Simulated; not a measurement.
**RbCl, one cell by several methods**

```xyz
2
Lattice="0.0000 3.2413 3.2740 3.2413 0.0000 3.2740 3.2413 3.2413 0.0000" Properties=species:S:1:pos:R:3 pbc="T T T"
Rb    0.0000    0.0000    0.0000
Cl    3.2413    3.2413    3.2740
```

Atoms are numbered in the order listed.

The cell is COD entry 8103714, as deposited and not checked against the literature; nothing was relaxed. It differs from other determinations. The listed cell was then made from it by scaling, straining or moving an atom.

Methods: DFT, PBEsol, PAW with the program's default frozen-core files, scalar-relativistic; DFT, PBEsol, all-electron PAW with datasets made for the crystal, scalar-relativistic; DFT, PBEsol, all-electron LAPW, scalar-relativistic.

For PAW: a Γ-centred 7×7×7 k mesh, Fermi–Dirac smearing of 0.02 eV, cutoff 420 eV, no spin polarisation; the PAW files were made with PBE, and the program remakes their frozen cores for this functional. The crystal-made all-electron datasets (AE datasets) take a cutoff of 220 eV at this cell. LAPW targets a basis error of 1 meV/atom. The runs share mesh, smearing and spin set-up. Plane-wave (PAW) pressures include the program's estimate of the Pulay term.

Stress and pressure are positive in compression.

The change that made this cell: equal xx and yy strain of -1 %.

Spin–orbit coupling is left out, which moves gradients at and beside heavy atoms by some per cent and at worst by a factor of two.

```csv
quantity,PAW,AE datasets,LAPW
pressure (GPa),0.31,0.31,0.31
stress xx (GPa),0.44,0.44,0.44
stress zz (GPa),0.07,0.07,0.07
band gap (eV),4.945,4.946,4.946
field gradient Vzz at Rb1 (10²¹ V/m²),0.43,0.43,–
field gradient Vzz at Cl2 (10²¹ V/m²),0.13,0.13,–
```

PAW's pressure differs from the LAPW value by about 0.01 GPa or less. Datasets made for the crystal and LAPW share parts of one code, so their agreement isn't an independent check.

Cost: 3 timed runs behind this (inputs of 2 atoms) took 3.6 to 8.4 s of wall time each, on one thread of Arm Neoverse V2. Launch command: `dft run input.yaml --threads 1 --pin off --max-ram 3072MiB --backend cpu --events-out ev --progress --plain --runs-dir out`. The hosts were shared with other jobs. The program was a development build.
